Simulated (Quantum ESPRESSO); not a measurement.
# NiO2 (P-3m1) in Quantum ESPRESSO: reference runs

Aim: a first look at NiO2 with PBE, on the cell as given and on a disturbed one.

Everything below comes from runs of Quantum ESPRESSO 7.5. Logs are shortened: lines on timing, memory, paths and dates and some standing lists are left out, and cuts for length are marked.

### 1 Starting point

Symmetry: P-3m1, No. 164, trigonal system. Conventional cell: a = 2.799 Å, b = 2.799 Å, c = 4.618 Å, α = 90.00°, β = 90.00°, γ = 120.00°. Around Ni (site symmetry -3m) lie 6 O at 1.88 Å. O (site symmetry 3m) is surrounded by 3 Ni at 1.88 Å.

The cell comes from a database or a generator and needn't be the stable form of this composition.

### 2 Single point, PBE, collinear spin, ferromagnetic start

pw.in reads:

```
&CONTROL
  calculation = 'scf'
  prefix = 'pwscf'
  outdir = './tmp'
  pseudo_dir = './pseudo'
  tprnfor = .true.
  tstress = .true.
  disk_io = 'nowf'
/
&SYSTEM
  ibrav = 0
  nat = 3
  ntyp = 2
  ecutwfc = 55
  ecutrho = 440
  nbnd = 25
  occupations = 'smearing'
  smearing = 'fd'
  degauss = 0.00367493
  nspin = 2
  starting_magnetization(1) = 0.0556
  starting_magnetization(2) = 0
/
&ELECTRONS
  conv_thr = 6d-10
  electron_maxstep = 120
  mixing_beta = 0.3
/
ATOMIC_SPECIES
Ni    58.6934 ni_pbe_v1.4.uspp.F.UPF
O     15.9990 O.pbe-n-kjpaw_psl.0.1.UPF
CELL_PARAMETERS angstrom
   2.7987818650    0.0000000000    0.0000000000
  -1.3993909325    2.4238161948    0.0000000000
   0.0000000000    0.0000000000    4.6182730000
ATOMIC_POSITIONS crystal
Ni     0.0000000000    0.0000000000    0.5000000000
O      0.3333333333    0.6666666667    0.2939610000
O      0.6666666667    0.3333333333    0.7060390000
K_POINTS automatic
11 11 6 0 0 0
```

Potentials or basis: SSSP 1.3 efficiency PBE.

Launch:

```
$ OMP_NUM_THREADS=2 pw.x -in pw.in > pw.out
```

pw.out:

```text
This program is part of the open-source Quantum ESPRESSO suite
     for quantum simulation of materials; please cite
         "P. Giannozzi et al., J. Phys.:Condens. Matter 21 395502 (2009);
         "P. Giannozzi et al., J. Phys.:Condens. Matter 29 465901 (2017);
         "P. Giannozzi et al., J. Chem. Phys. 152 154105 (2020);
     in publications or presentations arising from this work. More details at

     file O.pbe-n-kjpaw_psl.0.1.UPF: wavefunction(s)  2P renormalized
     Message from routine setup:
     using ibrav=0 with symmetry is DISCOURAGED, use correct ibrav instead

     Subspace diagonalization in iterative solution of the eigenvalue problem:
     a serial algorithm will be used

     G-vector sticks info
     --------------------
     sticks:   dense  smooth     PW     G-vecs:    dense   smooth      PW
     Sum         847     421    127                32957    11621    1973

     Using Slab Decomposition

     bravais-lattice index     =            0
     lattice parameter (alat)  =       5.2889  a.u.
     unit-cell volume          =     211.4194 (a.u.)^3
     number of atoms/cell      =            3
     number of atomic types    =            2
     number of electrons       =        30.00
     number of Kohn-Sham states=           25
     kinetic-energy cutoff     =      55.0000  Ry
     charge density cutoff     =     440.0000  Ry
     scf convergence threshold =      6.0E-10
     mixing beta               =       0.3000
     number of iterations used =            8  plain     mixing
     Exchange-correlation= SLA  PW   PBX  PBC
                           (   1   4   3   4   0   0   0)

     celldm(1)=   5.288931  celldm(2)=   0.000000  celldm(3)=   0.000000
     celldm(4)=   0.000000  celldm(5)=   0.000000  celldm(6)=   0.000000

     crystal axes: (cart. coord. in units of alat)
               a(1) = (   1.000000   0.000000   0.000000 )
               a(2) = (  -0.500000   0.866025   0.000000 )
               a(3) = (   0.000000   0.000000   1.650101 )

     reciprocal axes: (cart. coord. in units 2 pi/alat)
               b(1) = (  1.000000  0.577350 -0.000000 )
               b(2) = (  0.000000  1.154701  0.000000 )
               b(3) = (  0.000000 -0.000000  0.606023 )

     PseudoPot. # 1 for Ni read from file:
     ni_pbe_v1.4.uspp.F.UPF
     Pseudo is Ultrasoft + core correction, Zval = 18.0
     Generated by new atomic code, or converted to UPF format
     Using radial grid of  865 points,  6 beta functions with:
                l(1) =   0
                l(2) =   0
                l(3) =   1
                l(4) =   1
                l(5) =   2
                l(6) =   2
     Q(r) pseudized with 10 coefficients,  rinner =    0.980   0.980   0.980
                                                       0.980   0.980

     PseudoPot. # 2 for O  read from file:
     O.pbe-n-kjpaw_psl.0.1.UPF
     Pseudo is Projector augmented-wave + core cor, Zval =  6.0
     Generated using "atomic" code by A. Dal Corso  v.5.0.99 svn rev. 10869
     Shape of augmentation charge: BESSEL
     Using radial grid of 1095 points,  4 beta functions with:
                l(1) =   0
                l(2) =   0
                l(3) =   1
                l(4) =   1
     Q(r) pseudized with 0 coefficients

     atomic species   valence    mass     pseudopotential
     Ni               18.00    58.69340     Ni( 1.00)
     O                 6.00    15.99900     O ( 1.00)

     Starting magnetic structure
     atomic species   magnetization
     Ni              0.056
     O               0.000

     12 Sym. Ops., with inversion, found

   Cartesian axes

     site n.     atom                  positions (alat units)
         1        Ni     tau(   1) = (   0.0000000   0.0000000   0.8250505  )
         2        O      tau(   2) = (  -0.0000000   0.5773503   0.4850654  )
         3        O      tau(   3) = (   0.5000000   0.2886751   1.1650357  )

     number of k points=    84  Fermi-Dirac smearing, width (Ry)=  0.0037
                       cart. coord. in units 2pi/alat
        k(    1) = (   0.0000000   0.0000000   0.0000000), wk =   0.0013774
        k(    2) = (   0.0000000   0.0000000   0.1010039), wk =   0.0027548
        k(    3) = (   0.0000000   0.0000000   0.2020078), wk =   0.0027548
        k(    4) = (   0.0000000   0.0000000  -0.3030117), wk =   0.0013774
        k(    5) = (   0.0000000   0.1049728   0.0000000), wk =   0.0082645
        k(    6) = (   0.0000000   0.1049728   0.1010039), wk =   0.0082645
[... 76 lines left out ...]
        k(   83) = (  -0.1818182   0.5248639  -0.1010039), wk =   0.0165289
        k(   84) = (  -0.1818182   0.5248639  -0.2020078), wk =   0.0165289

     Dense  grid:    32957 G-vectors     FFT dimensions: (  36,  36,  60)

     Smooth grid:    11621 G-vectors     FFT dimensions: (  25,  25,  45)

     Check: negative core charge=   -0.000008
     Generating pointlists ...
     new r_m :   0.2764 (alat units)  1.4618 (a.u.) for type    1
     new r_m :   0.2764 (alat units)  1.4618 (a.u.) for type    2

     Initial potential from superposition of free atoms

     starting charge      28.0000, renormalised to      30.0000
     Starting wfcs are   21 randomized atomic wfcs +    4 random wfcs
     Checking if some PAW data can be deallocated...

     Self-consistent Calculation

     iteration #  1     ecut=    55.00 Ry     beta= 0.30
     Davidson diagonalization with overlap
     ethr =  1.00E-02,  avg # of iterations =  5.7

     total energy              =    -415.37970594 Ry
     estimated scf accuracy    <      32.42156144 Ry

     total magnetization       =     0.41 Bohr mag/cell
     absolute magnetization    =     0.46 Bohr mag/cell

     iteration #  2     ecut=    55.00 Ry     beta= 0.30
     Davidson diagonalization with overlap
     ethr =  1.00E-02,  avg # of iterations =  3.0

     total energy              =    -425.54064097 Ry
     estimated scf accuracy    <      17.69910348 Ry

     total magnetization       =     0.03 Bohr mag/cell
     absolute magnetization    =     0.04 Bohr mag/cell

     iteration #  3     ecut=    55.00 Ry     beta= 0.30
     Davidson diagonalization with overlap
     ethr =  1.00E-02,  avg # of iterations =  2.0

     total energy              =    -426.08419688 Ry
     estimated scf accuracy    <       1.75390765 Ry

     total magnetization       =     0.02 Bohr mag/cell
     absolute magnetization    =     0.20 Bohr mag/cell

     iteration #  4     ecut=    55.00 Ry     beta= 0.30
     Davidson diagonalization with overlap
     ethr =  5.85E-03,  avg # of iterations =  1.2

     total energy              =    -426.39569379 Ry
     estimated scf accuracy    <       1.03819875 Ry

     total magnetization       =     0.00 Bohr mag/cell
     absolute magnetization    =     0.16 Bohr mag/cell

     iteration #  5     ecut=    55.00 Ry     beta= 0.30
     Davidson diagonalization with overlap
     ethr =  3.46E-03,  avg # of iterations =  1.0

     total energy              =    -426.47187427 Ry
     estimated scf accuracy    <       0.04068182 Ry

     total magnetization       =     0.00 Bohr mag/cell
     absolute magnetization    =     0.19 Bohr mag/cell

     iteration #  6     ecut=    55.00 Ry     beta= 0.30
     Davidson diagonalization with overlap
     ethr =  1.36E-04,  avg # of iterations =  2.3

     total energy              =    -426.44480777 Ry
     estimated scf accuracy    <       0.17093807 Ry

     total magnetization       =     0.00 Bohr mag/cell
     absolute magnetization    =     0.12 Bohr mag/cell

     iteration #  7     ecut=    55.00 Ry     beta= 0.30
     Davidson diagonalization with overlap
     ethr =  1.36E-04,  avg # of iterations =  2.0

     total energy              =    -426.47260158 Ry
     estimated scf accuracy    <       0.06278169 Ry

     total magnetization       =     0.00 Bohr mag/cell
     absolute magnetization    =     0.09 Bohr mag/cell

     iteration #  8     ecut=    55.00 Ry     beta= 0.30
     Davidson diagonalization with overlap
     ethr =  1.36E-04,  avg # of iterations =  1.0

     total energy              =    -426.47916426 Ry
     estimated scf accuracy    <       0.00040031 Ry

     total magnetization       =     0.00 Bohr mag/cell
     absolute magnetization    =     0.04 Bohr mag/cell

     iteration #  9     ecut=    55.00 Ry     beta= 0.30
     Davidson diagonalization with overlap
     ethr =  1.33E-06,  avg # of iterations =  2.9

     total energy              =    -426.47899520 Ry
     estimated scf accuracy    <       0.00227534 Ry

     total magnetization       =     0.00 Bohr mag/cell
     absolute magnetization    =     0.03 Bohr mag/cell

     iteration # 10     ecut=    55.00 Ry     beta= 0.30
     Davidson diagonalization with overlap
     ethr =  1.33E-06,  avg # of iterations =  1.4

     total energy              =    -426.47905681 Ry
     estimated scf accuracy    <       0.00023864 Ry

     total magnetization       =     0.00 Bohr mag/cell
     absolute magnetization    =     0.01 Bohr mag/cell

     iteration # 11     ecut=    55.00 Ry     beta= 0.30
     Davidson diagonalization with overlap
     ethr =  7.95E-07,  avg # of iterations =  1.0

     total energy              =    -426.47908548 Ry
     estimated scf accuracy    <       0.00000762 Ry

     total magnetization       =     0.00 Bohr mag/cell
     absolute magnetization    =     0.01 Bohr mag/cell

     iteration # 12     ecut=    55.00 Ry     beta= 0.30
     Davidson diagonalization with overlap
     ethr =  2.54E-08,  avg # of iterations =  2.0

     total energy              =    -426.47908666 Ry
     estimated scf accuracy    <       0.00000239 Ry

     total magnetization       =    -0.00 Bohr mag/cell
     absolute magnetization    =     0.00 Bohr mag/cell

     iteration # 13     ecut=    55.00 Ry     beta= 0.30
     Davidson diagonalization with overlap
     ethr =  7.98E-09,  avg # of iterations =  1.0

     total energy              =    -426.47908691 Ry
     estimated scf accuracy    <       0.00000020 Ry

     total magnetization       =    -0.00 Bohr mag/cell
     absolute magnetization    =     0.00 Bohr mag/cell

     iteration # 14     ecut=    55.00 Ry     beta= 0.30
     Davidson diagonalization with overlap
     ethr =  6.72E-10,  avg # of iterations =  1.5

     total energy              =    -426.47908701 Ry
     estimated scf accuracy    <       0.00000001 Ry

     total magnetization       =    -0.00 Bohr mag/cell
     absolute magnetization    =     0.00 Bohr mag/cell

     iteration # 15     ecut=    55.00 Ry     beta= 0.30
     Davidson diagonalization with overlap
     ethr =  3.62E-11,  avg # of iterations =  1.9

     total energy              =    -426.47908704 Ry
     estimated scf accuracy    <          3.8E-09 Ry

     total magnetization       =    -0.00 Bohr mag/cell
     absolute magnetization    =     0.00 Bohr mag/cell

     iteration # 16     ecut=    55.00 Ry     beta= 0.30
     Davidson diagonalization with overlap
     ethr =  1.28E-11,  avg # of iterations =  1.5

     total energy              =    -426.47908705 Ry
     estimated scf accuracy    <          7.4E-10 Ry

     total magnetization       =    -0.00 Bohr mag/cell
     absolute magnetization    =     0.00 Bohr mag/cell

     iteration # 17     ecut=    55.00 Ry     beta= 0.30
     Davidson diagonalization with overlap
     ethr =  2.48E-12,  avg # of iterations =  2.0

     Magnetic moment per site  (integrated on atomic sphere of radius R)
     atom   1 (R=0.276)  charge= 15.0785  magn=  0.0000
     atom   2 (R=0.276)  charge=  5.0991  magn= -0.0000
     atom   3 (R=0.276)  charge=  5.0991  magn= -0.0000

     End of self-consistent calculation

     Number of k-points >= 100: set verbosity='high' to print the bands.

     the Fermi energy is     7.6687 ev

!    total energy              =    -426.47908707 Ry
     estimated scf accuracy    <          3.3E-11 Ry
     smearing contrib. (-TS)   =      -0.00000021 Ry
     internal energy E=F+TS    =    -426.47908685 Ry

     The total energy is F=E-TS. E is the sum of the following terms:
     one-electron contribution =    -353.05187339 Ry
     hartree contribution      =     189.38102490 Ry
     xc contribution           =     -50.12458178 Ry
     ewald contribution        =    -193.62001996 Ry
     one-center paw contrib.   =     -19.06363662 Ry

     total magnetization       =    -0.00 Bohr mag/cell
     absolute magnetization    =     0.00 Bohr mag/cell

     convergence has been achieved in  17 iterations

     Forces acting on atoms (cartesian axes, Ry/au):

     atom    1 type  1   force =     0.00000000    0.00000000    0.00000000
     atom    2 type  2   force =    -0.00000000   -0.00000000    0.00053270
     atom    3 type  2   force =     0.00000000    0.00000000   -0.00053270

     Total force =     0.000753     Total SCF correction =     0.000007

     Computing stress (Cartesian axis) and pressure

          total   stress  (Ry/bohr**3)                   (kbar)     P=       29.91
   0.00025962   0.00000000   0.00000000           38.19        0.00        0.00
   0.00000000   0.00025962   0.00000000            0.00       38.19        0.00
   0.00000000   0.00000000   0.00009064            0.00        0.00       13.33

=------------------------------------------------------------------------------=
   JOB DONE.
=------------------------------------------------------------------------------=
```

Run time: 3.2 min. Hardware: 2 threads of Intel Xeon Platinum 8375C at 2.90GHz (Ice Lake), shared host; peak memory 0.27 GiB.

Results:

```
Free energy                                           : -5802.5436 eV
Pressure                                              : 3.0 GPa
Largest force                                         : 0.014 eV/Å
Band gap on the k mesh                                : 0.98 eV, indirect (least direct gap 1.23 eV)
Net moment                                            : 0.00 μB per cell
Absolute moment                                       : 0.00 μB per cell
Valence electrons inside the program's atomic spheres : Ni 15.08; O 5.10
```

Forces in eV/Å, atoms in the order of the input:
```
Ni   0.000  0.000  0.000
O    0.000  0.000  0.014
O    0.000  0.000 -0.014
```

Caveat: an odd mesh through Γ misses points on the zone boundary, where band edges often lie.

### 3 Single point, PBE, collinear spin, ferromagnetic start (atoms moved at random, drawn with an rms of 0.05 Å)

pw.in: that of step 2 with these lines changed.

```diff
@@ -36,5 +36,5 @@
 ATOMIC_POSITIONS crystal
-Ni     0.0000000000    0.0000000000    0.5000000000
-O      0.3333333333    0.6666666667    0.2939610000
-O      0.6666666667    0.3333333333    0.7060390000
+Ni     0.0205120000    0.0253300000    0.4928640000
+O      0.3270910000    0.6781210000    0.2919430000
+O      0.6816100000    0.3323840000    0.7119440000
 K_POINTS automatic
```

Potentials or basis: SSSP 1.3 efficiency PBE.

Launch:

```
$ OMP_NUM_THREADS=2 pw.x -in pw.in > pw.out
```

pw.out:

```text
This program is part of the open-source Quantum ESPRESSO suite
     for quantum simulation of materials; please cite
         "P. Giannozzi et al., J. Phys.:Condens. Matter 21 395502 (2009);
         "P. Giannozzi et al., J. Phys.:Condens. Matter 29 465901 (2017);
         "P. Giannozzi et al., J. Chem. Phys. 152 154105 (2020);
     in publications or presentations arising from this work. More details at

     file O.pbe-n-kjpaw_psl.0.1.UPF: wavefunction(s)  2P renormalized

     Subspace diagonalization in iterative solution of the eigenvalue problem:
     a serial algorithm will be used

     G-vector sticks info
     --------------------
     sticks:   dense  smooth     PW     G-vecs:    dense   smooth      PW
     Sum         847     421    127                32957    11621    1973

     Using Slab Decomposition

     bravais-lattice index     =            0
     lattice parameter (alat)  =       5.2889  a.u.
     unit-cell volume          =     211.4194 (a.u.)^3
     number of atoms/cell      =            3
     number of atomic types    =            2
     number of electrons       =        30.00
     number of Kohn-Sham states=           25
     kinetic-energy cutoff     =      55.0000  Ry
     charge density cutoff     =     440.0000  Ry
     scf convergence threshold =      6.0E-10
     mixing beta               =       0.3000
     number of iterations used =            8  plain     mixing
[... 66 lines left out ...]
     Smooth grid:    11621 G-vectors     FFT dimensions: (  25,  25,  45)

     Check: negative core charge=   -0.000008
     Generating pointlists ...
     new r_m :   0.2705 (alat units)  1.4305 (a.u.) for type    1
     new r_m :   0.2705 (alat units)  1.4305 (a.u.) for type    2

     Initial potential from superposition of free atoms

     starting charge      28.0000, renormalised to      30.0000
     Starting wfcs are   21 randomized atomic wfcs +    4 random wfcs
     Checking if some PAW data can be deallocated...

     Self-consistent Calculation

     iteration #  1     ecut=    55.00 Ry     beta= 0.30
     Davidson diagonalization with overlap
     ethr =  1.00E-02,  avg # of iterations =  5.7

     total energy              =    -415.43548881 Ry
     estimated scf accuracy    <      32.23745177 Ry
[... 154 lines left out ...]
     iteration # 17     ecut=    55.00 Ry     beta= 0.30
     Davidson diagonalization with overlap
     ethr =  2.75E-12,  avg # of iterations =  2.0

     Magnetic moment per site  (integrated on atomic sphere of radius R)
     atom   1 (R=0.270)  charge= 14.9525  magn=  0.0000
     atom   2 (R=0.270)  charge=  5.0065  magn=  0.0000
     atom   3 (R=0.270)  charge=  4.9680  magn= -0.0000

     End of self-consistent calculation

     Number of k-points >= 100: set verbosity='high' to print the bands.

     the Fermi energy is     7.6398 ev

!    total energy              =    -426.47283141 Ry
     estimated scf accuracy    <          2.4E-10 Ry
     smearing contrib. (-TS)   =      -0.00000037 Ry
     internal energy E=F+TS    =    -426.47283104 Ry

     The total energy is F=E-TS. E is the sum of the following terms:
     one-electron contribution =    -349.89113423 Ry
     hartree contribution      =     187.81935462 Ry
     xc contribution           =     -50.10531310 Ry
     ewald contribution        =    -195.23056952 Ry
     one-center paw contrib.   =     -19.06516881 Ry

     total magnetization       =    -0.00 Bohr mag/cell
     absolute magnetization    =     0.00 Bohr mag/cell

     convergence has been achieved in  17 iterations

     Forces acting on atoms (cartesian axes, Ry/au):

     atom    1 type  1   force =    -0.01700747   -0.04059204    0.04972629
     atom    2 type  2   force =     0.02862266    0.01526945   -0.01503767
     atom    3 type  2   force =    -0.01161520    0.02532259   -0.03468861

     Total force =     0.087565     Total SCF correction =     0.000031

     Computing stress (Cartesian axis) and pressure

          total   stress  (Ry/bohr**3)                   (kbar)     P=       15.22
   0.00020987  -0.00013002  -0.00033801           30.87      -19.13      -49.72
  -0.00013002   0.00017940   0.00010042          -19.13       26.39       14.77
  -0.00033801   0.00010042  -0.00007887          -49.72       14.77      -11.60

=------------------------------------------------------------------------------=
   JOB DONE.
=------------------------------------------------------------------------------=
```

Run time: 13 min. Hardware: 2 threads of Intel Xeon Platinum 8375C at 2.90GHz (Ice Lake), shared host; peak memory 0.57 GiB.

What came out:

```yaml
Free_energy: -5802.4585 eV
Pressure: 1.5 GPa
Largest_force: 1.707 eV/Å
Band_gap_on_the_k_mesh: 0.87 eV, indirect (least direct gap 1.13 eV)
Net_moment: 0.00 μB per cell
Absolute_moment: 0.00 μB per cell
Valence_electrons_inside_the_program's_atomic_spheres: Ni 14.95; O 5.01, 4.97
```

Forces in eV/Å, atoms in the order of the input:
```
Ni  -0.437 -1.044  1.279
O    0.736  0.393 -0.387
O   -0.299  0.651 -0.892
```

Caveat: an odd mesh through Γ misses points on the zone boundary, where band edges often lie.
